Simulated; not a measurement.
## ZnNi: single point with RPBE+D4+U

ZnNi:

```
Zn Ni
1.0
     2.75418    0.00000    0.00000
     0.00000    2.75418    0.00000
     0.00000    0.00000    3.21400
Zn Ni
1 1
Direct
  0.50000 0.50000 0.50000
  0.00000 0.00000 0.00000
```

```
Program             : unnamed code
Task                : single point
Functional          : RPBE
Dispersion          : D4
Potentials or basis : SPMS NC
Cutoff              : 925 eV (not typed: the program's choice for these potentials)
k mesh              : 10 × 10 × 8
Occupations         : methfessel-paxton, width 0.025 eV
Spin                : collinear spin, ferromagnetic start
Starting moments    : [0.0, 1.0] μB
Hubbard terms       : Ni d U = 7 eV
```

```json
{
  "Pressure": "-5.8 GPa",
  "Band gap on the k mesh": "none (metal or under the smearing width)",
  "Net moment": "0.00 μB per cell",
  "Absolute moment": "0.00 μB per cell"
}
```

Stress tensor (GPa, compression positive):
```
-5.98  0.00  0.00
 0.00 -5.98  0.00
 0.00  0.00 -5.53
```

Levels at points of the mesh, in eV from the Fermi level:
Spin up:
```
              k point  band 17  band 18  band 19  band 20  band 21  band 22
   (0.00, 0.00, 0.00)    -2.03    -2.03    -1.90     4.38     9.69     9.69
  (0.00, 0.00, -0.50)    -2.64    -2.64    -1.97    -1.44    14.12    14.12
  (0.00, -0.50, 0.00)    -3.55    -2.80    -2.14     0.11    11.23    11.68
 (0.00, -0.50, -0.50)    -2.10    -1.71    -1.44    -0.83     3.30     4.23
 (-0.50, -0.50, 0.00)    -2.48    -1.18    -0.08    -0.08     4.77     5.65
(-0.50, -0.50, -0.50)    -1.82    -1.17     5.22     5.87     5.87     5.99
```
Spin down:
```
              k point  band 17  band 18  band 19  band 20  band 21  band 22
   (0.00, 0.00, 0.00)    -2.03    -2.03    -1.90     4.38     9.69     9.69
  (0.00, 0.00, -0.50)    -2.64    -2.64    -1.97    -1.44    14.12    14.12
  (0.00, -0.50, 0.00)    -3.55    -2.80    -2.14     0.11    11.23    11.68
 (0.00, -0.50, -0.50)    -2.10    -1.71    -1.44    -0.83     3.30     4.23
 (-0.50, -0.50, 0.00)    -2.48    -1.18    -0.08    -0.08     4.77     5.65
(-0.50, -0.50, -0.50)    -1.82    -1.17     5.22     5.87     5.87     5.99
```

Eigenvalues of the final occupation matrices:
```tsv
site	spin	trace	eigenvalues
site 1	1	4.71	0.92 0.94 0.95 0.95 0.96
site 1	2	4.71	0.92 0.94 0.95 0.95 0.96
```

Wall time 32 s on 1 thread of Arm Neoverse V2 (shared host), peak memory 0.57 GiB.

Caveat: the potentials were made for another functional, which shifts forces and pressure; the magnetic or orbital state may not be the lowest; pairwise dispersion overbinds metals, which lowers pressure and volume; the U is typed as a test and isn't derived for this compound; the starting moments weren't kept. The state reached can hang on the start; a lower one may exist.
